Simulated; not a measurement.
Input and command of a calculation (plane waves; scalar-relativistic PAW potentials unless the input names others):

```yaml
crystal:
  lattice:
    - [3.3121157418, 0.0, 0.0]
    - [-1.6560578709, 2.8683763727, 0.0]
    - [0.0, 0.0, 4.187563]
  atoms:
    - { symbol: Al, position: [0.3333333333, 0.6666666667, 0.75] }
    - { symbol: Al, position: [0.6666666667, 0.3333333333, 0.25] }
    - { symbol: "N", position: [0.3333333333, 0.6666666667, 0.25] }
    - { symbol: "N", position: [0.6666666667, 0.3333333333, 0.75] }
basis:
  ecutwfc: 420
kpoints:
  mp_grid: { grid: [12, 12, 6] }
hamiltonian:
  xc: pbesol
scf:
  occupations: { method: gaussian, width: 0.05 }
  convergence: { dr2_threshold: 1.0e-14 }
  max_iter: 100
output:
  forces: true
  eigenvalues: true
  stress: true
```

```bash
dft run input.yaml --threads 1 --pin off --max-ram 2560MiB --backend cpu --events-out ev --progress --plain --runs-dir out
```

Abridged log:
```
Pseudopotentials: kind: paw
Pseudopotential: Al, paw, valence charge 3, recommended cutoff 420 eV (normal)
Pseudopotential: N, paw, valence charge 5, recommended cutoff 420 eV (normal)
Functional definition: PBEsol
Crystal: 4 atoms, lattice volume = 39.784 Å³
Basis set: ecut = 420 eV, 769 PW (Γ), exchange–correlation on 48×48×60 points (8 copies of the dense FFT grid, shifted against one another)
Bands: 12, of which v1, the nominal top of the filled ones, is band 8 counted from 1 (7 counted from 0)
Symmetry: 24 space group operations
Space group: P63/mmc (ITA 194), of the structure as read, at distance tolerance 3.4e-5 Å
k-points: 76 of 864
Initial density: superposition of atomic densities (neutral atoms: chi_scale 0, normalization atom), corrected by the library's trained network
Initial wavefunctions: pseudopotential atomic-orbital guess
Functional: x = pbesol(κ = 0.804, μ = 0.12345679), c = pbesol(β = 0.046)
SCF iter   1: F=—  HF=-1811.552303 eV  |F-HF|=—  |Δ(HF+E_count)|=         —  Δρ=8.25e-3  dr2=2.77e-2  ethr=1.77e-3  ⟨swp⟩=5.7  Hψ=5898  notcnv=0
SCF iter   2: F=—  HF=-1811.545264 eV  |F-HF|=—  |Δ(HF+E_count)|=   7.04e-3  Δρ=3.35e-3  dr2=3.37e-3  ethr=1.73e-4  ⟨swp⟩=2.4  Hψ=2286  notcnv=0
SCF iter   3: F=—  HF=-1811.544245 eV  |F-HF|=—  |Δ(HF+E_count)|=   1.02e-3  Δρ=5.80e-4  dr2=4.64e-5  ethr=2.10e-5  ⟨swp⟩=2.1  Hψ=1398  notcnv=0
SCF iter   4: F=—  HF=-1811.544115 eV  |F-HF|=—  |Δ(HF+E_count)|=   1.30e-4  Δρ=4.91e-5  dr2=3.75e-7  ethr=2.90e-7  ⟨swp⟩=2.4  Hψ=1528  notcnv=0
SCF iter   5: F=—  HF=-1811.544115 eV  |F-HF|=—  |Δ(HF+E_count)|=   3.90e-7  Δρ=4.74e-6  dr2=4.12e-9  ethr=2.34e-9  ⟨swp⟩=1.1  Hψ=946  notcnv=0
SCF iter   6: F=—  HF=-1811.544115 eV  |F-HF|=—  |Δ(HF+E_count)|=  7.67e-10  Δρ=6.30e-7  dr2=5.28e-11  ethr=2.57e-11  ⟨swp⟩=2.8  Hψ=1592  notcnv=0
SCF iter   7: F=—  HF=-1811.544115 eV  |F-HF|=—  |Δ(HF+E_count)|=  2.71e-11  Δρ=3.13e-8  dr2=2.16e-13  ethr=3.30e-13 (applied; sched 1.00e-12)  ⟨swp⟩=2.1  Hψ=1422  notcnv=0
SCF iter   8: F=-1811.544115 eV  HF=-1811.544115 eV  |F-HF|=4.55e-13  |Δ(HF+E_count)|=  2.27e-13  Δρ=3.32e-9  dr2=2.33e-15  ethr=1.00e-12  ⟨swp⟩=4.0  Hψ=2894  notcnv=0
SCF 1 converged in 8 iterations: F = -1811.544115 eV  dr2 = 2.33e-15
SCF converged after 8 iterations
Free energy (F): -1811.544115 eV
Harris-Foulkes:  -1811.544115 eV  (|F-HF|=4.55e-13)
Internal energy: -1811.544115 eV  (E = F + TS)
E sigma→0 (E₀):  -1811.544115 eV
Fermi energy:    10.488593 eV
--- Forces (eV/Å), atoms counted from 1 ---
  atom   1  Al     0.00000000     0.00000000     0.00000000
  atom   2  Al     0.00000000     0.00000000     0.00000000
  atom   3  N      0.00000000     0.00000000     0.00000000
  atom   4  N      0.00000000     0.00000000     0.00000000
--- Stress (GPa, compression-positive) ---
       -3.168192       0.000000       0.000000
        0.000000      -3.168192       0.000000
        0.000000       0.000000      -4.027973
  P = ⅓ Tr σ = -3.4548 GPa (-34.548 kbar)
```

One setting here is needlessly strict: a threshold far tighter than needed (scf.convergence.dr2_threshold: not typed → 1e-14). It leaves the result as it was and can only cost iterations: the run converged in 8 SCF iterations (reference: 6) with an energy at zero smearing within 0.01 meV/atom of the reference's, pressure -3.45 GPa, largest force 0.000 eV/Å, gap on the mesh 3.17 eV. A reference run from the same start on usual settings converged with pressure -3.45 GPa, largest force 0.000 eV/Å, gap on the mesh 3.17 eV.

Time: 2.2 s on 1 thread of Arm Neoverse V2 (shared host), peak memory 0.29 GiB.